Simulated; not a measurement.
Rock salt type: a series of compounds of groups 3 and 15

These are results of an electronic-structure code, DFT PBE, scalar-relativistic, plane waves, PAW, and for the lanthanide a 4f-in-core norm-conserving potential, not measurements. The cells use cutoffs of 660 to 770 eV and Γ-centred k meshes spaced about 0.3 Å⁻¹ or finer (0.25 for metals, 2π included). No spin polarisation.

Formation energies are uncorrected and refer to the elements' standard structures at the same level (N₂ as a molecule).

All take the rock salt type, Fm-3m (No. 225), relaxed alike; it needn't be the stable form of each. The radius is the covalent radius averaged over the atoms; ΔX is the difference between the highest and lowest Pauling electronegativity.

| compound | source | radius (Å) | ΔX | a (Å) | V (Å³/atom) | shortest distance (Å) | gap on mesh (eV) | ΔE_f (eV/atom) | over the lowest form computed (meV/atom) | forms computed |
| --- | --- | --- | --- | --- | --- | --- | --- | --- | --- | --- |
| ErN | COD | 1.300 | 1.80 | 4.832 | 14.10 | 2.42 | 0.10 | -1.76 | 0 | - |
| NdN | COD | 1.360 | 1.90 | ? | ? | ? | ? | ? | ? | ? |
| TmSb | COD | 1.645 | 0.80 | 6.119 | 28.64 | 3.06 | 0 | -1.09 | 0 | - |
| TbSb | COD | 1.665 | 0.95 | 6.214 | 30.00 | 3.11 | 0 | -1.16 | 0 | - |
| SmSb | COD | 1.685 | 0.88 | 6.305 | 31.34 | 3.15 | 0 | -1.19 | 0 | - |
| PrSb | COD | 1.710 | 0.92 | 6.435 | 33.31 | 3.22 | 0 | -1.20 | 0 | - |

Task: Fit the lattice constant a against the radius and estimate it for NdN.

Result: Over the 5 rows the mean radius is 1.60100 Å and the mean lattice constant a is 5.9810 Å. The sums of products of deviations are S_xx = 0.1156 and S_xy = 0.4435, so the slope is 0.4435/0.1156 = 3.837 (r = 1.00, rms misfit 0.022 Å). At 1.360 Å the line gives 5.9810 + (3.837) × (1.360 − 1.60100) = 5.056 Å. The computed value is 5.158 Å, so the line is off by -0.102 Å, more than the largest miss among the fitted rows (0.036 Å). Series like this were kept mostly where the rows, the open one included, follow a line; many others don't.

The computed row in full:

```json
{"compound": "NdN", "source": "COD", "radius (Å)": "1.360", "ΔX": "1.90", "a (Å)": "5.158", "V (Å³/atom)": "17.15", "shortest distance (Å)": "2.58", "gap on mesh (eV)": "0", "ΔE_f (eV/atom)": "-1.33", "over the lowest form computed (meV/atom)": "0", "forms computed": "-"}
```

These runs have no spin–orbit coupling, which can matter for Sb. Kohn–Sham gaps at this level usually fall short of measured ones. The zero gap of NdN Fm-3m may come from the functional, which often closes small gaps. Cells held in a type by symmetry can be saddle points. Some types were kept out of the candidates beforehand, so the set may lack a known form.

The lanthanide is trivalent by construction, without f bands, f moments or other valences. The reference runs of the other elements, and any phases without the lanthanide, used 420 eV, which shifts energies against them by under 10 meV/atom. The lanthanide's reference is the lowest of its hcp, dhcp and fcc cells.
